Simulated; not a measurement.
## Sr2HN: consecutive steps of a trajectory

All numbers below come from DFT PBE, scalar-relativistic, plane waves, PAW. Settings: plane waves to 420 eV, k-mesh 3×3×2 (shifted by 0.0, 0.0, 0.5 steps), Fermi–Dirac smearing 0.22 eV. The mesh is coarse. No spin polarisation.

16 atoms, starting at 1.10 times the perfect crystal's volume (space group R-3m, the cell as given, not relaxed at this level); Nosé–Hoover thermostat at 2600 K, fixed cell; 34 steps of 0.5 fs. The run is short and not equilibrated.

Positions in Å, velocities in 0.01 Å/fs, forces in eV/Å; dE is the potential energy from the first frame shown.

```xyz
16
Lattice="-7.8732 0.0000 0.0000 -3.9366 6.8184 0.0000 -3.9366 2.2728 -6.5057" Properties=species:S:1:pos:R:3:v100:R:3:forces:R:3 pbc="T T T" time_fs=5.50 dE_eV=0.0000 T_K=2351
Sr   -7.8594    6.8550   -4.6448    0.2534    0.6679    0.2855    0.1466    0.0669    0.6189
Sr   -5.8944    3.3790   -4.6825    0.1947   -0.5501   -0.4000    0.1852   -0.0303    0.6168
Sr  -11.8005    6.7973   -4.6451    0.1688   -0.3840    0.2754   -0.0440   -0.0021    0.3738
Sr   -9.8340    3.4231   -4.6913    0.1318    0.2549   -0.5520   -0.0814    0.1451    1.0255
Sr   -7.8941    2.2835   -1.8750   -0.3805    0.1970   -0.5341    0.0078    0.1485   -0.2332
Sr   -9.8439    5.7369   -1.8396   -0.0405    0.9920    0.1064    0.1478   -0.3400   -0.3707
Sr   -3.9515    2.2682   -1.7926   -0.2665   -0.0819    0.9541    0.1806    0.0978   -0.7193
Sr   -5.9089    5.6115   -1.8854   -0.0769   -1.2778   -0.7264   -0.1837    0.1674   -0.3445
H    -3.6306   -0.3878   -0.1493    5.1663   -6.4770   -2.1816   -0.2435    0.3202    0.3263
H    -6.1477    3.1066   -0.0511   -3.9797   -5.1642   -0.7335    0.2418    0.1899    0.1102
H     0.2952    0.1251    0.5028    4.7906    1.9059    8.1009   -0.4153   -0.2667   -0.6260
H    -2.0589    3.5921   -0.1374   -1.6813    3.0522   -2.1048   -0.0177   -0.1510    0.2198
N    -3.9727    4.5494   -3.2254   -0.6411    0.0628    0.4867    0.1343   -0.0578   -0.1142
N    -1.9660    1.1899   -3.1608    0.0426    0.9443    1.6424   -0.0125   -0.2240   -0.2457
N    -7.8442    4.6065   -3.2112    0.5277    1.0849    0.7027   -0.0094   -0.1845   -0.4280
N    -5.9123    1.1096   -3.2160   -0.1399   -0.4722    0.6441   -0.0364    0.1206   -0.2097
16
Lattice="-7.8732 0.0000 0.0000 -3.9366 6.8184 0.0000 -3.9366 2.2728 -6.5057" Properties=species:S:1:pos:R:3:v100:R:3:forces:R:3 pbc="T T T" time_fs=6.00 dE_eV=0.0898 T_K=2304
Sr   -7.8582    6.8584   -4.6434    0.2542    0.6683    0.2889    0.1586    0.0726    0.6301
Sr   -5.8934    3.3762   -4.6845    0.1957   -0.5503   -0.3966    0.2023   -0.0336    0.6285
Sr  -11.7996    6.7953   -4.6437    0.1685   -0.3840    0.2775   -0.0464   -0.0040    0.3673
Sr   -9.8334    3.4244   -4.6940    0.1315    0.2558   -0.5462   -0.0416    0.1853    1.1050
Sr   -7.8960    2.2845   -1.8777   -0.3804    0.1978   -0.5353    0.0072    0.1622   -0.2191
Sr   -9.8441    5.7419   -1.8391   -0.0396    0.9901    0.1044    0.1565   -0.3717   -0.3646
Sr   -3.9528    2.2678   -1.7878   -0.2655   -0.0813    0.9501    0.1955    0.1106   -0.7428
Sr   -5.9093    5.6051   -1.8891   -0.0779   -1.2768   -0.7283   -0.1801    0.1846   -0.3400
H    -3.6051   -0.4198   -0.1599    5.0427   -6.3176   -2.0159   -0.2734    0.3462    0.3662
H    -6.1673    3.0810   -0.0547   -3.8594   -5.0695   -0.6784    0.2609    0.2060    0.1198
H     0.3186    0.1343    0.5426    4.5727    1.7658    7.7842   -0.4955   -0.3189   -0.6978
H    -2.0673    3.6072   -0.1477   -1.6900    2.9772   -1.9954   -0.0183   -0.1627    0.2377
N    -3.9759    4.5497   -3.2229   -0.6362    0.0607    0.4825    0.1504   -0.0646   -0.1298
N    -1.9658    1.1946   -3.1526    0.0421    0.9362    1.6336   -0.0197   -0.2445   -0.2672
N    -7.8416    4.6120   -3.2077    0.5272    1.0783    0.6874   -0.0174   -0.2016   -0.4647
N    -5.9130    1.1073   -3.2128   -0.1412   -0.4679    0.6366   -0.0390    0.1341   -0.2286
16
Lattice="-7.8732 0.0000 0.0000 -3.9366 6.8184 0.0000 -3.9366 2.2728 -6.5057" Properties=species:S:1:pos:R:3:v100:R:3:forces:R:3 pbc="T T T" time_fs=6.50 dE_eV=0.1858 T_K=2255
Sr   -7.8569    6.8617   -4.6419    0.2551    0.6687    0.2924    0.1699    0.0781    0.6402
Sr   -5.8924    3.3735   -4.6865    0.1969   -0.5505   -0.3931    0.2191   -0.0369    0.6393
Sr  -11.7988    6.7934   -4.6423    0.1683   -0.3841    0.2795   -0.0485   -0.0060    0.3607
Sr   -9.8327    3.4257   -4.6967    0.1314    0.2570   -0.5398    0.0072    0.2304    1.1877
Sr   -7.8979    2.2854   -1.8803   -0.3804    0.1987   -0.5365    0.0067    0.1757   -0.2059
Sr   -9.8443    5.7468   -1.8385   -0.0387    0.9880    0.1024    0.1644   -0.4034   -0.3586
Sr   -3.9541    2.2674   -1.7831   -0.2644   -0.0807    0.9459    0.2100    0.1237   -0.7658
Sr   -5.9097    5.5988   -1.8927   -0.0789   -1.2758   -0.7302   -0.1728    0.2028   -0.3356
H    -3.5802   -0.4510   -0.1695    4.9045   -6.1460   -1.8307   -0.3042    0.3711    0.4075
H    -6.1863    3.0559   -0.0579   -3.7302   -4.9673   -0.6188    0.2792    0.2216    0.1293
H     0.3409    0.1427    0.5807    4.3147    1.5996    7.4329   -0.5831   -0.3760   -0.7709
H    -2.0758    3.6219   -0.1574   -1.6988    2.8967   -1.8775   -0.0187   -0.1739    0.2550
N    -3.9791    4.5500   -3.2205   -0.6308    0.0584    0.4778    0.1672   -0.0717   -0.1463
N    -1.9655    1.1992   -3.1445    0.0412    0.9274    1.6240   -0.0280   -0.2648   -0.2886
N    -7.8389    4.6173   -3.2043    0.5265    1.0711    0.6708   -0.0270   -0.2188   -0.5007
N    -5.9137    1.1050   -3.2096   -0.1426   -0.4630    0.6284   -0.0415    0.1481   -0.2472
16
Lattice="-7.8732 0.0000 0.0000 -3.9366 6.8184 0.0000 -3.9366 2.2728 -6.5057" Properties=species:S:1:pos:R:3:v100:R:3:forces:R:3 pbc="T T T" time_fs=7.00 dE_eV=0.2867 T_K=2203
Sr   -7.8556    6.8651   -4.6405    0.2561    0.6691    0.2960    0.1805    0.0833    0.6493
Sr   -5.8914    3.3707   -4.6885    0.1982   -0.5507   -0.3896    0.2355   -0.0403    0.6492
Sr  -11.7979    6.7915   -4.6409    0.1680   -0.3841    0.2815   -0.0504   -0.0079    0.3542
Sr   -9.8321    3.4270   -4.6994    0.1316    0.2584   -0.5331    0.0640    0.2799    1.2724
Sr   -7.8998    2.2864   -1.8830   -0.3804    0.1997   -0.5376    0.0063    0.1890   -0.1934
Sr   -9.8445    5.7518   -1.8380   -0.0378    0.9857    0.1005    0.1712   -0.4351   -0.3526
Sr   -3.9554    2.2670   -1.7784   -0.2632   -0.0800    0.9417    0.2242    0.1371   -0.7882
Sr   -5.9100    5.5924   -1.8964   -0.0798   -1.2746   -0.7320   -0.1620    0.2223   -0.3311
H    -3.5560   -0.4813   -0.1782    4.7516   -5.9628   -1.6257   -0.3353    0.3948    0.4496
H    -6.2046    3.0313   -0.0608   -3.5925   -4.8577   -0.5548    0.2965    0.2367    0.1385
H     0.3618    0.1503    0.6169    4.0132    1.4049    7.0465   -0.6767   -0.4374   -0.8443
H    -2.0843    3.6362   -0.1665   -1.7079    2.8109   -1.7515   -0.0190   -0.1846    0.2717
N    -3.9822    4.5503   -3.2182   -0.6247    0.0558    0.4724    0.1847   -0.0791   -0.1638
N    -1.9653    1.2039   -3.1364    0.0401    0.9180    1.6138   -0.0375   -0.2850   -0.3098
N    -7.8363    4.6227   -3.2010    0.5254    1.0633    0.6529   -0.0383   -0.2363   -0.5361
N    -5.9145    1.1026   -3.2065   -0.1441   -0.4577    0.6195   -0.0438    0.1625   -0.2655
16
Lattice="-7.8732 0.0000 0.0000 -3.9366 6.8184 0.0000 -3.9366 2.2728 -6.5057" Properties=species:S:1:pos:R:3:v100:R:3:forces:R:3 pbc="T T T" time_fs=7.50 dE_eV=0.3913 T_K=2149
Sr   -7.8543    6.8684   -4.6390    0.2571    0.6696    0.2996    0.1903    0.0881    0.6574
Sr   -5.8905    3.3680   -4.6904    0.1995   -0.5510   -0.3860    0.2514   -0.0437    0.6582
Sr  -11.7971    6.7896   -4.6395    0.1677   -0.3842    0.2834   -0.0520   -0.0097    0.3478
Sr   -9.8314    3.4283   -4.7021    0.1321    0.2601   -0.5259    0.1269    0.3325    1.3574
Sr   -7.9017    2.2874   -1.8857   -0.3803    0.2008   -0.5387    0.0062    0.2020   -0.1814
Sr   -9.8447    5.7567   -1.8375   -0.0369    0.9832    0.0985    0.1771   -0.4667   -0.3464
Sr   -3.9567    2.2666   -1.7737   -0.2619   -0.0792    0.9373    0.2381    0.1507   -0.8101
Sr   -5.9104    5.5860   -1.9000   -0.0806   -1.2734   -0.7339   -0.1483    0.2432   -0.3259
H    -3.5327   -0.5106   -0.1858    4.5837   -5.7686   -1.4003   -0.3664    0.4172    0.4921
H    -6.2223    3.0073   -0.0635   -3.4467   -4.7411   -0.4864    0.3128    0.2511    0.1472
H     0.3810    0.1568    0.6511    3.6661    1.1803    6.6253   -0.7743   -0.5015   -0.9163
H    -2.0929    3.6500   -0.1749   -1.7170    2.7202   -1.6177   -0.0190   -0.1948    0.2875
N    -3.9853    4.5506   -3.2158   -0.6181    0.0529    0.4665    0.2028   -0.0869   -0.1822
N    -1.9651    1.2084   -3.1283    0.0386    0.9079    1.6027   -0.0480   -0.3049   -0.3310
N    -7.8337    4.6280   -3.1978    0.5238    1.0548    0.6339   -0.0515   -0.2540   -0.5708
N    -5.9152    1.1004   -3.2034   -0.1456   -0.4518    0.6101   -0.0462    0.1773   -0.2834
16
Lattice="-7.8732 0.0000 0.0000 -3.9366 6.8184 0.0000 -3.9366 2.2728 -6.5057" Properties=species:S:1:pos:R:3:v100:R:3:forces:R:3 pbc="T T T" time_fs=8.00 dE_eV=0.4978 T_K=2094
Sr   -7.8530    6.8718   -4.6375    0.2582    0.6701    0.3032    0.1993    0.0924    0.6646
Sr   -5.8895    3.3652   -4.6923    0.2009   -0.5512   -0.3824    0.2667   -0.0472    0.6663
Sr  -11.7963    6.7877   -4.6381    0.1674   -0.3842    0.2853   -0.0536   -0.0113    0.3416
Sr   -9.8308    3.4296   -4.7047    0.1330    0.2620   -0.5182    0.1932    0.3867    1.4409
Sr   -7.9036    2.2884   -1.8884   -0.3803    0.2020   -0.5396    0.0066    0.2147   -0.1697
Sr   -9.8449    5.7616   -1.8371   -0.0359    0.9806    0.0967    0.1821   -0.4981   -0.3402
Sr   -3.9581    2.2662   -1.7690   -0.2606   -0.0783    0.9328    0.2515    0.1643   -0.8315
Sr   -5.9109    5.5796   -1.9037   -0.0814   -1.2720   -0.7356   -0.1323    0.2658   -0.3197
H    -3.5102   -0.5389   -0.1922    4.4012   -5.5641   -1.1547   -0.3968    0.4380    0.5343
H    -6.2391    2.9839   -0.0657   -3.2935   -4.6177   -0.4140    0.3280    0.2649    0.1554
H     0.3984    0.1621    0.6832    3.2720    0.9247    6.1704   -0.8729   -0.5667   -0.9852
H    -2.1015    3.6634   -0.1827   -1.7261    2.6247   -1.4765   -0.0187   -0.2045    0.3026
N    -3.9884    4.5508   -3.2135   -0.6108    0.0498    0.4599    0.2216   -0.0950   -0.2015
N    -1.9650    1.2129   -3.1203    0.0368    0.8970    1.5910   -0.0596   -0.3245   -0.3521
N    -7.8311    4.6332   -3.1947    0.5218    1.0458    0.6136   -0.0667   -0.2721   -0.6049
N    -5.9159    1.0981   -3.2004   -0.1472   -0.4455    0.6001   -0.0484    0.1925   -0.3009
16
Lattice="-7.8732 0.0000 0.0000 -3.9366 6.8184 0.0000 -3.9366 2.2728 -6.5057" Properties=species:S:1:pos:R:3:v100:R:3:forces:R:3 pbc="T T T" time_fs=8.50 dE_eV=0.6043 T_K=2040
Sr   -7.8517    6.8751   -4.6360    0.2593    0.6707    0.3069    0.2074    0.0960    0.6708
Sr   -5.8884    3.3624   -4.6942    0.2024   -0.5515   -0.3787    0.2812   -0.0508    0.6734
Sr  -11.7954    6.7857   -4.6367    0.1671   -0.3843    0.2872   -0.0549   -0.0128    0.3356
Sr   -9.8301    3.4309   -4.7072    0.1342    0.2643   -0.5100    0.2600    0.4405    1.5208
Sr   -7.9055    2.2895   -1.8911   -0.3803    0.2032   -0.5406    0.0075    0.2273   -0.1582
Sr   -9.8450    5.7665   -1.8366   -0.0349    0.9778    0.0948    0.1861   -0.5295   -0.3336
Sr   -3.9594    2.2658   -1.7643   -0.2592   -0.0774    0.9282    0.2646    0.1780   -0.8522
Sr   -5.9113    5.5733   -1.9074   -0.0821   -1.2705   -0.7374   -0.1145    0.2901   -0.3116
H    -3.4887   -0.5662   -0.1973    4.2045   -5.3501   -0.8893   -0.4259    0.4571    0.5753
H    -6.2552    2.9612   -0.0676   -3.1333   -4.4879   -0.3379    0.3419    0.2781    0.1629
H     0.4137    0.1660    0.7128    2.8313    0.6382    5.6838   -0.9692   -0.6305   -1.0490
H    -2.1101    3.6763   -0.1897   -1.7349    2.5247   -1.3284   -0.0182   -0.2137    0.3167
N    -3.9915    4.5511   -3.2112   -0.6028    0.0464    0.4526    0.2409   -0.1035   -0.2215
N    -1.9648    1.2174   -3.1124    0.0345    0.8856    1.5786   -0.0722   -0.3438   -0.3731
N    -7.8285    4.6384   -3.1916    0.5192    1.0361    0.5922   -0.0840   -0.2906   -0.6384
N    -5.9166    1.0959   -3.1974   -0.1490   -0.4386    0.5894   -0.0506    0.2080   -0.3179
```

**Question.** What is the next frame?

**Answer.**
```xyz
16
Lattice="-7.8732 0.0000 0.0000 -3.9366 6.8184 0.0000 -3.9366 2.2728 -6.5057" Properties=species:S:1:pos:R:3:v100:R:3:forces:R:3 pbc="T T T" time_fs=9.00 dE_eV=0.7084 T_K=1986
Sr   -7.8504    6.8785   -4.6344    0.2605    0.6712    0.3106    0.2145    0.0987    0.6762
Sr   -5.8874    3.3597   -4.6961    0.2040   -0.5518   -0.3750    0.2948   -0.0544    0.6795
Sr  -11.7946    6.7838   -4.6352    0.1668   -0.3844    0.2890   -0.0562   -0.0141    0.3297
Sr   -9.8294    3.4322   -4.7098    0.1358    0.2669   -0.5015    0.3234    0.4915    1.5947
Sr   -7.9074    2.2905   -1.8938   -0.3803    0.2045   -0.5414    0.0092    0.2394   -0.1467
Sr   -9.8452    5.7714   -1.8361   -0.0338    0.9748    0.0930    0.1891   -0.5607   -0.3266
Sr   -3.9606    2.2654   -1.7597   -0.2577   -0.0764    0.9235    0.2773    0.1915   -0.8723
Sr   -5.9117    5.5669   -1.9111   -0.0827   -1.2689   -0.7391   -0.0956    0.3165   -0.3011
H    -3.4681   -0.5924   -0.2011    3.9943   -5.1274   -0.6046   -0.4530    0.4744    0.6142
H    -6.2705    2.9390   -0.0691   -2.9668   -4.3520   -0.2583    0.3544    0.2905    0.1695
H     0.4267    0.1685    0.7400    2.3460    0.3221    5.1685   -1.0592   -0.6904   -1.1054
H    -2.1188    3.6886   -0.1959   -1.7435    2.4204   -1.1737   -0.0174   -0.2223    0.3298
N    -3.9944    4.5513   -3.2090   -0.5942    0.0426    0.4446    0.2607   -0.1123   -0.2422
N    -1.9646    1.2218   -3.1045    0.0318    0.8734    1.5654   -0.0858   -0.3627   -0.3940
N    -7.8259    4.6436   -3.1887    0.5160    1.0258    0.5697   -0.1034   -0.3096   -0.6712
N    -5.9174    1.0937   -3.1945   -0.1507   -0.4312    0.5782   -0.0528    0.2239   -0.3343
```

Wall times with 16 atoms in the input: PBE single point, 2.6 s; PBE dynamics run, 69 s. They ran on 4 threads (processor not recorded). Launch command: `dft run input.yaml --threads 4 --pin off --max-ram 5120MiB --backend cpu --events-out ev --progress --plain --runs-dir out`. This isn't a like-for-like benchmark. The program was a development build.
